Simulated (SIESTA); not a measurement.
The system is TiP.

```
Ti P
1.0
     4.23391    0.00000    0.00000
    -2.11696    3.66667    0.00000
     0.00000    0.00000    4.87092
Ti P
2 2
Cartesian
  0.0000 2.4444 1.2177
  2.1170 1.2222 3.6532
  2.1170 1.2222 1.2177
  0.0000 2.4444 3.6532
```

The cell comes from a database or a generator and needn't be the stable form of this composition.

Base run:

```yaml
Program: SIESTA 5.4.2
Functional: PBEsol
Potentials_or_basis: PseudoDojo 0.4 standard (PBEsol files)
Basis: DZP (energy shift 0.003 Ry; two zetas on semicore shells)
Grid_cutoff: 800 Ry
Energy_shift: 0.003 Ry
k_mesh: 7 × 7 × 6
Occupations: fermi-dirac, width 0.05 eV
Spin: no spin polarisation
```

Its results: band gap on the k mesh none (metal or under the smearing width); pressure -2.8 GPa.

**Question.** The run is repeated on the same cell with these changes: functional from PBEsol to LDA; potentials or basis from PseudoDojo 0.4 standard (PBEsol files) to PseudoDojo 0.4 standard (LDA files). What comes out?

**Answer.** Band gap on the k mesh none (metal or under the smearing width); pressure -5.6 GPa.

Caveats: the basis of atomic orbitals isn't converged, which shifts pressures, moduli and gaps.

Wall time of the runs with 4 atoms in the input: PBEsol single point, 61 s on one thread of AMD EPYC 9R45 (Zen 5); LDA band structure, 2.4 min on one thread of Intel Xeon Platinum 8259CL (Skylake/Cascade Lake). Launch command of the longer: `siesta < TiP.fdf > TiP.out 2>&1`. Each time covers all that its run computed. The hosts were shared with other jobs.
